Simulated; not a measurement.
Level of theory: DFT PBE, scalar-relativistic, plane waves, PAW. All cells share a 420 eV cutoff and Γ-centred k meshes spaced at most about 0.3 Å⁻¹ (about 0.25 or finer for metals, 2π included). No spin polarisation.

Each guess is relaxed in cell and atoms at zero pressure, on a coarse mesh first where it starts far from rest and then on a converged one. The steps can't lower the symmetry of the start, but it can rise. Energies are static (0 K, no zero-point motion).

This guess for SiNi (collinear spin from parallel moments) isn't its lowest structure:

```xyz
4
Lattice="0.0000 2.9130 2.9130 2.9130 0.0000 2.9130 2.9130 2.9130 0.0000" Properties=species:S:1:pos:R:3 pbc="T T T"
Si    0.0000    0.0000    0.0000
Si    1.4565    1.4565    1.4565
Ni    4.3695    4.3695    4.3695
Ni    2.9130    2.9130    2.9130
```

Q: What does it relax into?

A: Fd-3m at 12.4 Å³/atom → Fd-3m (NaTl (B32) type) at 11.9 Å³/atom. Conventional cell: a = 5.751 Å. Si is surrounded by 4 Ni at 2.49 Å, 4 Si at 2.49 Å and 6 Ni at 2.88 Å; around Ni lie 4 Ni at 2.49 Å, 4 Si at 2.49 Å and 6 Si at 2.88 Å.

```
Si Ni
1.0
     0.00000    2.87557    2.87557
     2.87557    0.00000    2.87557
     2.87557    2.87557    0.00000
Si Ni
2 2
Direct
  0.00000 0.00000 0.00000
  0.25000 0.25000 0.25000
  0.75000 0.75000 0.75000
  0.50000 0.50000 0.50000
```

Q: How far does this end lie above the lowest form of SiNi relaxed in the same way, and what is that form?

A: It lies 0.51 eV/atom above the lowest of the 10 forms computed, a structure that the Crystallography Open Database (COD) lists, of the MnP type. Space group Pnma (No. 62), orthorhombic, a = 5.154 Å, b = 3.375 Å, c = 5.620 Å. Around Si lie 6 Ni at 2.29–2.41 Å and 2 Si at 2.67 Å; around Ni lie 6 Si at 2.29–2.41 Å and 4 Ni at 2.67–2.71 Å. That form has 12.2 Å³/atom and no gap on its mesh, nor has the guess's end. Counting Si atoms around Ni (those within 1.25 times the shortest such distance or 1.15 times the sum of covalent radii, 1.27 where that leaves under three; a plus sign parts nearer from farther groups), the guess's end has Ni 4+6 and the lowest form has Ni 6. The guess's end holds Si–Si bonds in all directions (shortest 2.49 Å); in the lowest form the shortest Si–Si distance is 2.67 Å, near bonding range too.

A magnetic state wasn't ruled out in cells without spin, among them Pnma. Some types were kept out of the candidates beforehand, so the set may lack a known form.

The guess merely contracts within its NaTl-type arrangement and ends 0.51 eV/atom above the MnP-type form, which is also the known ambient structure of NiSi. Packing doesn't explain the order, since the higher-lying structure is the denser one. The difference more likely lies in how the contacts are shared out. The B32 lattice ties like and unlike nearest neighbours to one common length, so Ni–Si contacts can't shorten without compressing Ni–Ni and Si–Si as well. The orthorhombic form escapes this constraint: its six Ni–Si contacts shrink to 2.29–2.41 Å, which favours Ni 3d–Si 3p hybridisation, while the like-atom contacts lengthen and the Si–Si interaction becomes weak at most.

Nor does the usual Zintl argument for NaTl-type phases help here. Silicon already has the four valence electrons a diamond-like network needs, and nickel, close to it in electronegativity, is no strong electron donor. Keeping the B32 arrangement on relaxation doesn't establish metastability, which would require phonons free of imaginary modes.
